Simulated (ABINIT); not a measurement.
LiO:

```
CELL_PARAMETERS angstrom
2.53812 0.00000 0.00000
0.00000 2.53812 0.00000
0.00000 0.00000 2.53812
ATOMIC_POSITIONS crystal
O 0.00000 0.00000 0.00000
Li 0.50000 0.50000 0.50000
```

The cell comes from a database or a generator and needn't be the stable form of this composition.

```yaml
Program: ABINIT 10.8.3 (patched build)
Task: single point
Functional: PBE
Potentials_or_basis: JTH PAW PBE v2.0
Cutoff: 626 eV
k_mesh: 10 × 10 × 10
Occupations: fermi-dirac, width 0.05 eV
Spin: no spin polarisation
```

On this cell: pressure -4.7 GPa; largest force zero by symmetry; band gap on the k mesh none (metal or under the smearing width).

The same run follows on a disturbed copy (atoms moved at random, drawn with an rms of 0.05 Å):

```
O Li
1.0
     2.53812    0.00000    0.00000
     0.00000    2.53812    0.00000
     0.00000    0.00000    2.53812
O Li
1 1
Direct
  0.99452 0.00908 0.99971
  0.48069 0.49336 0.50231
```

What changes?

The energy (extrapolated to zero smearing) moves by +0.8 meV/atom; pressure -4.6 GPa; largest force 0.064 eV/Å; band gap on the k mesh none (metal or under the smearing width).

Forces on the atoms (eV/Å):
```
O   -0.045 -0.044  0.008
Li   0.045  0.044 -0.008
```

Stress tensor (GPa, compression positive):
```
-4.57  0.09 -0.02
 0.09 -4.59 -0.02
-0.02 -0.02 -4.52
```

Caveats: an odd number of electrons without spin polarisation forces a metal; a magnetic or distorted state may lie lower.

Of two timed runs behind this (PBE single point; inputs of 2 atoms), the shorter took 5.2 s of wall time and the longer 34 s, on one thread of Intel Xeon 6975P-C (Granite Rapids). Launch command: `abinit run.abi > log 2>&1`. The hosts were shared with other jobs.
